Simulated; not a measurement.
Input and command of a calculation (plane waves; scalar-relativistic PAW potentials unless the input names others):

```yaml
crystal:
  lattice:
    - [0.0, 2.9728493658, 2.9728493658]
    - [2.9728493658, 0.0, 2.9728493658]
    - [2.9728493658, 2.9728493658, 0.0]
  atoms:
    - { symbol: Ni, position: [0.5, 0.5, 0.5] }
    - { symbol: Ni, position: [0.25, 0.25, 0.25] }
    - { symbol: Ni, position: [0.75, 0.75, 0.75] }
    - { symbol: Sn, position: [0.0, 0.0, 0.0] }
basis:
  ecutwfc: 420
kpoints:
  mp_grid: { grid: [12, 12, 12] }
hamiltonian:
  xc: pbe
  dispersion: d3bj
scf:
  occupations: { method: fermi_dirac, width: 0.15 }
output:
  forces: true
  eigenvalues: true
  stress: true
```

```bash
dft run input.yaml --threads 2 --pin off --max-ram 7168MiB --backend cpu --events-out ev --progress --plain --runs-dir out
```

Abridged log:
```
Basis set: ecut = 420 eV, 965 PW (Γ), exchange–correlation on 60×60×60 points (8 copies of the dense FFT grid, shifted against one another)
Bands: 42, of which v1, the nominal top of the filled ones, is band 34 counted from 1 (33 counted from 0)
Symmetry: 48 space group operations
k-points: 72 of 1728
SCF iter   1: F=—  HF=-23545.898195 eV  |F-HF|=—  |Δ(HF+E_count)|=         —  Δρ=5.29e-3  dr2=1.13e-2  ethr=1.77e-3  ⟨swp⟩=5.7  Hψ=10946  notcnv=0  defer=30
SCF iter   2: F=—  HF=-23545.896558 eV  |F-HF|=—  |Δ(HF+E_count)|=   1.64e-3  Δρ=2.12e-3  dr2=2.19e-3  ethr=1.66e-5  ⟨swp⟩=2.0  Hψ=4899  notcnv=0  defer=31
SCF iter   3: F=—  HF=-23545.896330 eV  |F-HF|=—  |Δ(HF+E_count)|=   2.28e-4  Δρ=4.21e-4  dr2=1.26e-4  ethr=3.23e-6  ⟨swp⟩=1.1  Hψ=2966  notcnv=0  defer=31
SCF iter   4: F=—  HF=-23545.896329 eV  |F-HF|=—  |Δ(HF+E_count)|=   1.56e-6  Δρ=1.65e-4  dr2=9.22e-6  ethr=1.85e-7  ⟨swp⟩=2.0  Hψ=4105  notcnv=0  defer=31
SCF iter   5: F=—  HF=-23545.896331 eV  |F-HF|=—  |Δ(HF+E_count)|=   2.01e-6  Δρ=6.89e-5  dr2=2.46e-6  ethr=1.36e-8  ⟨swp⟩=2.7  Hψ=5080  notcnv=0  defer=31
SCF iter   6: F=—  HF=-23545.896331 eV  |F-HF|=—  |Δ(HF+E_count)|=   3.89e-7  Δρ=2.54e-5  dr2=3.62e-7  ethr=3.62e-9  ⟨swp⟩=1.4  Hψ=3057  notcnv=0  defer=31
SCF iter   7: F=-23545.896330 eV  HF=-23545.896330 eV  |F-HF|=1.31e-8  |Δ(HF+E_count)|=   6.83e-8  Δρ=6.38e-6  dr2=2.06e-8  ethr=1.47e-10  ⟨swp⟩=7.4  Hψ=13002  notcnv=0
SCF 1 converged in 7 iterations: F = -23545.896330 eV  dr2 = 2.06e-8
SCF converged after 7 iterations
Free energy (F): -23545.896330 eV
Harris-Foulkes:  -23545.896330 eV  (|F-HF|=1.31e-8)
Internal energy: -23545.627820 eV  (E = F + TS)
E sigma→0 (E₀):  -23545.762075 eV
Entropy (-TS):   -0.268510 eV (-67.128 meV/atom)
Fermi energy:    17.192659 eV
  E_disp       = -1.913474  (pairwise vdW)
--- Forces (eV/Å), atoms counted from 1 ---
  atom   1  Ni     0.00000000     0.00000000     0.00000000
  atom   2  Ni     0.00000000     0.00000000     0.00000000
  atom   3  Ni     0.00000000     0.00000000     0.00000000
  atom   4  Sn     0.00000000     0.00000000     0.00000000
--- Stress (GPa, compression-positive) ---
       -5.067290       0.000000       0.000000
        0.000000      -5.067290       0.000000
        0.000000       0.000000      -5.067290
  P = ⅓ Tr σ = -5.0673 GPa (-50.673 kbar)
```

Apart from outputs, empty bands and the relaxation, which only the reference makes, the input differs from a reference run on usual settings in hamiltonian.dispersion: not typed → "d3bj". The reference, at the same geometry, ended its own course with pressure 0.00 GPa, largest force 0.000 eV/Å, no gap on the mesh. This run converged in 7 SCF iterations with an energy at zero smearing 478 meV/atom below the reference's (the Hamiltonian itself differs), pressure -5.07 GPa, largest force 0.000 eV/Å, no gap on the mesh.

It took 4.5 s on 2 threads of Intel(R) Xeon(R) Processor @ 2.70GHz, with other jobs on the host, peak memory 0.45 GiB.